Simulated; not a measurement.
# K₂CaC₂O₆ — field gradients at the nuclei

The cell is a COD entry whose atoms were relaxed with PBE, the cell held.

Space group R-3m:H (No. 166); a = 5.3822, c = 18.1560 Å, γ = 120.00°.

```
site  Wyckoff  site symmetry       x       y       z
   K       6c             3m  0.0000  0.0000  0.2094
  Ca       3a            -3m  0.0000  0.0000  0.0000
   C       6c             3m  0.0000  0.0000  0.5879
   O      18h             .m  0.1390  0.8610  0.5873
```

One atom of each set is listed; the run and its k-mesh use a cell of 11 atoms with edges of 6.80, 6.80, 6.80 Å.

The numbers come from a DFT calculation (PBE, plane waves and PAW, scalar-relativistic, 420 eV cutoff, Γ-centred 5×5×5 k-points, Fermi–Dirac smearing 0.02 eV).

V_zz is the principal component of the electric field gradient with the largest magnitude, η = (V_xx − V_yy)/V_zz and C_Q = eQV_zz/h.

39K: I = 3/2, Q = 60.30 mb; ⁴³Ca: I = 7/2, Q = -40.80 mb; O-17: I = 5/2, Q = -25.58 mb. Q values from Pyykkö, Mol. Phys. 116, 1328 (2018).

```json
{"site": "K", "atoms": "2", "first shell": "9 O at 2.82–2.98 Å", "V_zz (10²¹ V/m²)": "2.20", "η": "0.00", "C_Q (MHz)": "3.21"}
{"site": "Ca", "atoms": "1", "first shell": "6 O at 2.32 Å", "V_zz (10²¹ V/m²)": "-0.15", "η": "0.00", "C_Q (MHz)": "0.153"}
{"site": "C", "atoms": "2", "first shell": "3 O at 1.30 Å", "V_zz (10²¹ V/m²)": "2.60", "η": "0.00", "C_Q (MHz)": "–"}
{"site": "O", "atoms": "6", "first shell": "1 C at 1.30 Å; also 1 Ca at 2.32 Å, 3 K at 2.82–2.98 Å", "V_zz (10²¹ V/m²)": "12.03", "η": "0.98", "C_Q (MHz)": "-7.44"}
```

An axis of threefold or higher order runs through K, Ca and C, so V_zz lies along it and η is zero.

C has no stable isotope with a ground-state quadrupole moment in the table, so no C_Q is given.

Where η is near 1 the sign of V_zz means little.

The relaxation (5 steps) took 36 s of wall time (36 s of CPU time) and 0.51 GiB at its peak, on 1 thread of Arm Neoverse V1 (aarch64; 8 cores open to the job, memory cap 2.5 GiB, no GPU), a shared host with a load of 0.8 a core.
